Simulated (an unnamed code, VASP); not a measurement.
# One calculation of ZrS, two programs

```xyz
2
Lattice="0.0000 2.6235 2.6235 2.6235 0.0000 2.6235 2.6235 2.6235 0.0000" Properties=species:S:1:pos:R:3 pbc="T T T"
Zr    0.0000    0.0000    0.0000
S     2.6235    2.6235    2.6235
```

Alike in both runs: task single point; functional PBE; k mesh 11 × 11 × 11; occupations fermi-dirac, width 0.05 eV; no spin polarisation.

|  | VASP | unnamed code |
| --- | --- | --- |
| version | VASP 6.6.1 | unnamed code |
| potentials or method | VASP PAW PBE potentials, release 64 (Zr_sv, S), cutoff 520 eV | all-electron LAPW, non-relativistic |

```csv
,VASP,unnamed code,unnamed code less VASP
pressure (GPa),-1.3,-0.3,+0.96
```

The unnamed code ran all-electron here, so the differences hold the error of VASP's frozen core and of both bases.

Cost of the runs:

|  | VASP | unnamed code |
| --- | --- | --- |
| wall time | not given | 16 s |
| run on | 1 core | 1 thread |
| processor | Intel Xeon Platinum 8488C (Sapphire Rapids) | Arm Neoverse V1 |
| launch command | `mpirun -np 1 vasp_std > vasp.out` | `dft run input.yaml --threads 1 --pin off --max-ram 2048MiB --backend cpu --events-out ev --progress --plain --runs-dir out` |

Each run was timed once on a shared host, so it is rough. A run may also have computed things that aren't shown. The unnamed code was a development build.
